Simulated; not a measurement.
**YPd$_{2}$Si$_{2}$: pressure against volume**

YPd$_{2}$Si$_{2}$, I4/mmm, a = 4.155 Å, c = 9.972 Å. The structure is a COD entry; whether it is the stable form wasn't checked. The program: PBE, PAW, 420 eV, Γ-centred 12×12×12 mesh on 5 atoms, Gaussian smearing 0.10 eV; no spin polarisation. Shape and atoms are relaxed at each volume; pressure is positive in compression.

```
V (Å³/atom) P (GPa)
     15.153    22.11
     15.670    15.10
     16.186     9.21
     16.703        ?
     17.220     0.03
     17.736    -3.58
     18.253    -6.64
     18.942    -9.95
```

Q: Take V0 = 17.220 Å³/atom, count pressures from its P0 = 0.03 GPa, fit the third-order Birch–Murnaghan form to the other rows, and predict the missing pressure.

A: With the Eulerian strain f = ½[(V0/V)^(2/3) − 1] and y = (P − P0)/[3f(1 + 2f)^(5/2)], the form is the line y = B0 + 1.5 B0 (B0′ − 4) f. Rows (f, y): 0.04449, 133.7; 0.03245, 132.3; 0.02107, 131.0; -0.00975, 129.6; -0.01905, 128.6; -0.03078, 126.7. Means f = 0.006405, y = 130.32; Σ(Δf)² = 0.004636, ΣΔfΔy = 0.3803; the slope is their ratio. y = 129.8 + 82.04 f GPa, so B0 = 129.8 GPa and B0′ = 4 + 2 × (82.04)/(3 × 129.8) = 4.42. At V = 16.703, f = 0.01027, y = 130.64 and P = 4.26 GPa. The run gave 4.27 GPa, so the fit is 0.01 GPa too low, within the rms miss on the fitted rows (0.03 GPa).

Cost: 8 runs of about 12 core-minutes in all, on Arm Neoverse V2 (shared hosts).